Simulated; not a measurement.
A plane-wave DFT run (scalar-relativistic PAW potentials unless the input names others): input and command.

```yaml
crystal:
  lattice:
    - [4.3279503835, 0.0, 0.0]
    - [-2.1639751918, 3.7481149784, 0.0]
    - [0.0, 0.0, 5.2485182306]
  atoms:
    - { symbol: Ba, position: [0.0, 0.0, -0.0025070349] }
    - { symbol: Ga, position: [0.6666666667, 0.3333333333, 0.5449938992] }
    - { symbol: Ge, position: [0.3333333333, 0.6666666667, 0.4446416161] }
    - { symbol: H, position: [0.6666666667, 0.3333333333, 0.8727715196] }
basis:
  ecutwfc: 500
kpoints:
  mp_grid: { grid: [9, 9, 8] }
hamiltonian:
  xc: r2scan
scf:
  occupations: { method: gaussian, width: 0.02 }
  convergence: { dr2_threshold: 0.0 }
  max_iter: 50
output:
  forces: true
  eigenvalues: true
  stress: true
```

```bash
dft run input.yaml --threads 1 --pin off --max-ram 2560MiB --backend cpu --events-out ev --progress --plain --runs-dir out
```

What will the program do with this input?

The program refuses it, because of an SCF threshold below what rounding errors let most runs reach (scf.convergence.dr2_threshold: not typed → 0.0). Without that key it is accepted.

Abridged log:
```
Error: invalid value for `scf.convergence.dr2_threshold`: must be finite and > 0; got 0 eV
```